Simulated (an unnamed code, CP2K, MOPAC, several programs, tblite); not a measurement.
Energy against volume for LiBr (P6_3mc) from a database structure, at fixed shape and fractional coordinates, computed by several methods (PBE and r2SCAN, where shown, with plane waves in the unnamed code); the cell shown is that of r2SCAN. With free coordinates or axes held, a curve is too stiff, and on another method's shape its minimum isn't the method's own volume. The symmetry is P6_3mc (No. 186, hexagonal); conventional cell a = 4.157 Å, c = 6.689 Å, 25.03 Å³ an atom. Around Li lie 4 Br at 2.53–2.54 Å; around Br lie 4 Li at 2.53–2.54 Å. The values are computed, spin-unpolarised, and not measurements. Energies count from each curve's lowest point; fits are third-order Birch-Murnaghan.

```cif
data_structure
_symmetry_space_group_name_H-M 'P6_3mc'
_symmetry_Int_Tables_number 186
_cell_length_a 4.1569
_cell_length_b 4.1569
_cell_length_c 6.6892
_cell_angle_alpha 90.000
_cell_angle_beta 90.000
_cell_angle_gamma 120.000
_cell_volume 100.10
loop_
_atom_site_label
_atom_site_type_symbol
_atom_site_symmetry_multiplicity
_atom_site_Wyckoff_symbol
_atom_site_fract_x
_atom_site_fract_y
_atom_site_fract_z
_atom_site_occupancy
Li1 Li 2 b 0.66667 0.33333 0.87719 1
Br1 Br 2 b 0.66667 0.33333 0.49780 1
```

PBE/SZV (CP2K), on the shape of the cell shown:
```csv
V (Å³/atom),E (meV/atom)
22.023,119.92
23.524,61.51
25.026,25.58
26.528,6.46
28.029,0.00
```
The lowest point is an end point, so the minimum isn't bracketed.

r2SCAN, on the shape of its own relaxed cell:

| V (Å³/atom) | E (meV/atom) |
| --- | --- |
| 23.524 | 6.63 |
| 24.275 | 1.58 |
| 25.026 | 0.00 |
| 25.777 | 1.39 |
| 26.528 | 5.30 |

V₀ = 25.03 Å³ an atom and B₀ = 21 GPa.

GFN2-xTB (tblite), on the shape of the cell shown, as a cluster of 72 atoms at the zone centre:
```
V (Å³/atom)  E (meV/atom)
     22.023        130.97
     23.524         63.73
     25.026         24.24
     26.528          5.23
     28.029          0.00
```
The lowest point is an end point, so the minimum isn't bracketed.

PM7 (MOPAC), on the shape of the cell shown, as a cluster of 72 atoms at the zone centre:
```csv
V (Å³/atom),E (meV/atom)
22.023,87.52
23.524,36.32
25.026,7.84
26.528,0.00
28.029,3.31
```
The points scatter about a smooth fit, so no fit is quoted.

Question: light PBE (260 eV, its own mesh), on the shape of the cell shown, gives
```csv
V (Å³/atom),E (meV/atom)
23.024,20.88
24.025,6.18
25.026,0.20
26.027,0.00
27.028,4.02
28.029,11.64
```
What equilibrium volume and bulk modulus follow?

Answer: V₀ = 25.54 Å³ an atom and B₀ = 21 GPa.

Wall time of the runs, where recorded: PBE single point in the unnamed code (6 runs, 4 atoms), 0.66 to 0.91 s each on 2 threads; r2SCAN single point in the unnamed code (5 runs, 4 atoms), 4 to 4.5 s each on 2 threads. They ran on Arm Neoverse V1. The hosts were shared, so the times are rough. The unnamed code was a development build.
